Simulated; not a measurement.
HfIr$_{3}$ under strains and displacements

All numbers below come from an electronic-structure code, DFT PBE, scalar-relativistic, plane waves, PAW.

Plane waves to 420 eV, a k mesh through Γ of 10×10×10 on the computed 4-atom cell and Gaussian smearing (0.10 eV); no spin polarisation.

Reference cell:

```yaml
crystal:
  lattice:
    - [3.92600, 0.00000, 0.00000]
    - [0.00000, 3.92600, 0.00000]
    - [0.00000, 0.00000, 3.92600]
  atoms:
    - { symbol: Hf, position: [0.00000, 0.00000, 0.00000] }
    - { symbol: Ir, position: [0.00000, 0.50000, 0.50000] }
    - { symbol: Ir, position: [0.50000, 0.00000, 0.50000] }
    - { symbol: Ir, position: [0.50000, 0.50000, 0.00000] }
```

Each variant moves atoms of this cell by the vectors given, if any (Å), and then applies a symmetric strain (tensor components, Cartesian axes). The reference cell isn't relaxed at this level. Energies are per atom at zero smearing, counted from the lowest variant. Pressure is positive in compression.

1. strain (xx yy zz yz xz xy, %) 4.39 2.62 -1.00 1.60 -0.84 1.11; moves: Hf1 (0.099, -0.086, -0.020); Ir2 (0.003, -0.048, -0.017); Ir3 (-0.083, 0.105, 0.017); Ir4 (-0.018, 0.029, 0.020)
2. no strain; moves: Ir2 (0.062, -0.012, 0.064)
3. strain (xx yy zz yz xz xy, %) -0.29 -0.29 -1.79 0.00 0.00 0.00

Order the variants by energy, lowest first.

2 (0.0 meV/atom), 3 (18.9 meV/atom), 1 (81.7 meV/atom).

Order them by pressure, highest first.

3 (17.62 GPa), 2 (10.10 GPa), 1 (-3.02 GPa).

Spin–orbit coupling is left out, which can shift energies with elements as heavy as these.

Run times: 3 timed runs behind this (PBE single point; inputs of 4 atoms) took 7.6 to 64 s of wall time each, on one thread (processor not recorded). Launch command: `dft run input.yaml --threads 1 --pin off --max-ram 1331MiB --backend cpu --events-out ev --progress --plain --runs-dir out`. The program was a development build.
